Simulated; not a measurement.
Cl2 on the (110) surface of CaF₂, space group Fm-3m (No. 225) (top face towards +c; held atoms: 1, 2, 3, 4, 5, 6, 7, 8, 9, 10, 11, 12), one molecule per 42.3 Å². Starting structure (random tilt, lowest atom Cl over a bridge F-Ca site; the molecule's atoms stand last):

```xyz
26
Lattice="7.7348 0.0000 0.0000 0.0000 5.4693 0.0000 0.0000 0.0000 25.3707" Properties=species:S:1:pos:R:3 pbc="T T T"
Ca    1.9337    2.7347    8.0000
Ca    5.8011    2.7347    8.0000
F     3.8674    4.1020    8.0000
F     0.0000    4.1020    8.0000
F     3.8674    1.3673    8.0000
F     0.0000    1.3673    8.0000
Ca    3.8674    0.0000    9.9337
Ca    0.0000    0.0000    9.9337
F     5.8011    1.3673    9.9337
F     1.9337    1.3673    9.9337
F     5.8011    4.1020    9.9337
F     1.9337    4.1020    9.9337
Ca    5.8011    2.7347   11.9637
Ca    1.9337    2.7347   11.9637
F     0.0000    4.0953   11.8691
F     3.8674    4.0953   11.8691
F     0.0000    1.3740   11.8691
F     3.8674    1.3740   11.8691
Ca    0.0000    0.0000   13.6623
Ca    3.8674    0.0000   13.6623
F     1.9337    1.3032   13.8396
F     5.8011    1.3032   13.8396
F     1.9337    4.1662   13.8396
F     5.8011    4.1662   13.8396
Cl    6.0671    0.5577   18.3092
Cl    4.8342    0.6516   16.7396
```

Method: DFT PBE+D3(BJ), scalar-relativistic, plane waves, PAW. Settings: cutoff 420 eV, Γ-centred mesh 2×3×1 on the computed 26-atom cell, Gaussian smearing of 0.05 eV; no spin polarisation. The cell repeats along c with a dipole correction in the vacuum.

E_ads is per molecule, from the clean relaxed slab and the free relaxed molecule; negative means bound; no zero-point or thermal terms, forces under 0.04 eV/Å, and the free molecule is spin-polarised where open-shell. Heights count from the highest slab atom.

Problem. What does it relax to?

Solution. E_ads = -0.47 eV; the molecule stays whole. Final structure after 25 steps:

```
CELL_PARAMETERS angstrom
7.73478 0.00000 0.00000
0.00000 5.46932 0.00000
0.00000 0.00000 25.37069
ATOMIC_POSITIONS crystal
Ca 0.25000 0.50000 0.31532
Ca 0.75000 0.50000 0.31532
F 0.50000 0.75000 0.31532
F 0.00000 0.75000 0.31532
F 0.50000 0.25000 0.31532
F 0.00000 0.25000 0.31532
Ca 0.50000 0.00000 0.39154
Ca 0.00000 0.00000 0.39154
F 0.75000 0.25000 0.39154
F 0.25000 0.25000 0.39154
F 0.75000 0.75000 0.39154
F 0.25000 0.75000 0.39154
Ca 0.75004 0.49687 0.47137
Ca 0.24982 0.50297 0.47056
F 0.99821 0.74687 0.46734
F 0.50199 0.74686 0.46767
F 0.00347 0.24851 0.46769
F 0.49647 0.24811 0.46890
Ca 0.99685 0.99613 0.53868
Ca 0.50504 0.99478 0.53990
F 0.24271 0.24933 0.54758
F 0.75363 0.23363 0.54339
F 0.24973 0.77025 0.54314
F 0.75079 0.75664 0.54545
Cl 0.58389 0.42767 0.68288
Cl 0.41200 0.36321 0.62309
```

Each end is the local minimum that its start leads to.

Wall-clock times, where recorded: PBE+D3(BJ) cell relaxation (3 atoms), 1.7 s; PBE+D3(BJ) single point (3 runs, 2 to 26 atoms), 1.4 to 14 s each; PBE+D3(BJ) relaxation (4 runs, 24 to 26 atoms), 57 s to 5.3 min each. They ran on 4 threads of Arm Neoverse V2 or Intel Xeon 6975P-C (Granite Rapids). Launch command: `dft run input.yaml --threads 4 --pin off --max-ram 10240MiB --backend cpu --events-out ev --progress --plain --runs-dir out`. The times give a sense of scale, and aren't a controlled comparison. The hosts were shared, and the program was a development build.
